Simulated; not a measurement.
Input and command of a plane-wave DFT calculation:

```yaml
crystal:
  lattice:
    - [3.77405, 0.0, 0.0]
    - [0.0, 3.77405, 0.0]
    - [0.0, 0.0, 3.682]
  atoms:
    - { symbol: "Y", position: [0.5, 0.5, 0.5] }
    - { symbol: Hg, position: [0.0, 0.0, 0.0] }
basis:
  ecutwfc: 420
kpoints:
  mp_grid: { grid: [14, 14, 14] }
hamiltonian:
  xc: pbesol
scf:
  occupations: { method: gaussian, width: 0.15 }
output:
  forces: true
  stress: true
  eigenvalues: true
```

```bash
dft run input.yaml --threads 1 --pin off --max-ram 2560MiB --backend cpu --events-out ev --progress --plain --runs-dir out
```

Processor: Arm Neoverse V1, 1 thread, on a host shared with other jobs.

**Question.** How long does it run, and how much memory does it take?

**Answer.** About 15 s on 1 thread of Arm Neoverse V1, with other jobs on the host, peak memory 0.49 GiB. It solves 20 bands at 288 k points (the mesh reduced by symmetry) with about 1013 plane waves, in 6 SCF iterations.
